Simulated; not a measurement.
An input and the part of its output that reports the observables at the nuclei.

The cell is a computed structure from the Materials Project (it need not be an observed phase), atoms as given.

```yaml
crystal:
  lattice:
    - [-4.274029, 4.274029, 4.263064]
    - [4.274029, -4.274029, 4.263064]
    - [4.274029, 4.274029, -4.263064]
  atoms:
    - { symbol: Sr, position: [0.25, 0.75, 0.5] }
    - { symbol: Sr, position: [0.5, 0.5, 0.0] }
    - { symbol: "Y", position: [0.375, 0.245187, 0.370187] }
    - { symbol: "Y", position: [0.754813, 0.125, 0.129813] }
    - { symbol: "Y", position: [0.875, 0.004813, 0.629813] }
    - { symbol: "Y", position: [0.995187, 0.625, 0.870187] }
    - { symbol: S, position: [0.989084, 0.888102, 0.246079] }
    - { symbol: S, position: [0.638102, 0.239084, 0.746079] }
    - { symbol: S, position: [0.256995, 0.010916, 0.899018] }
    - { symbol: S, position: [0.642023, 0.743005, 0.753921] }
    - { symbol: S, position: [0.493005, 0.892023, 0.253921] }
    - { symbol: S, position: [0.107977, 0.361898, 0.600982] }
    - { symbol: S, position: [0.760916, 0.506995, 0.399018] }
    - { symbol: S, position: [0.111898, 0.357977, 0.100982] }
kpoints:
  mp_grid: { grid: [5, 5, 5] }
scf:
  occupations: { method: fermi_dirac, width: 0.02 }
hamiltonian:
  xc: r2scan
  pseudopotentials: { kind: paw, frozen_core: stored }
output:
  forces: true
  stress: true
  populations: true
  efg: { quadrupole_moments_barn: { Sr: 0.305, S: -0.0694 } }
```

```sh
dft run input.yaml --threads 1 --pin off --max-ram 3072MiB --backend cpu --events-out ev --progress --plain --runs-dir out
```

Of the output, the block on the nuclei alone is shown; the set-up, the SCF iterations, energies, forces and stress are cut. One atom of each set with nearly equal values is shown.

```
--- PAW observables at the nuclei: V_zz in 10²¹ V/m², potentials from the cell's mean, atoms counted from 1 ---
  atom   1  Sr V_zz =    +3.466128   η = 0.0000   by run symmetry: allowed   C_q = +25.5622 MHz
            electrostatic potential = -5510.112757 V   contact ρ = none
  atom   3  Y  V_zz =    +6.957183   η = 0.4927   by run symmetry: allowed
            electrostatic potential = -5713.083917 V   contact ρ = none
  atom   7  S  V_zz =    +2.390581   η = 0.6446   by run symmetry: allowed   C_q = -4.0116 MHz
            electrostatic potential = -1635.951927 V   contact ρ = none
```

Hardware: 1 thread of Intel Xeon Platinum 8488C (Sapphire Rapids) (x86_64; 16 cores open to the job, memory cap 3.0 GiB, no GPU), a shared host with a load of 0.2 a core. Wall time 66 s, CPU time 64 s, peak memory 1.3 GiB.

Without spin–orbit coupling (the program notes it for Sr and Y) the gradients can shift by some per cent, and by up to a factor of two, as the program warns.
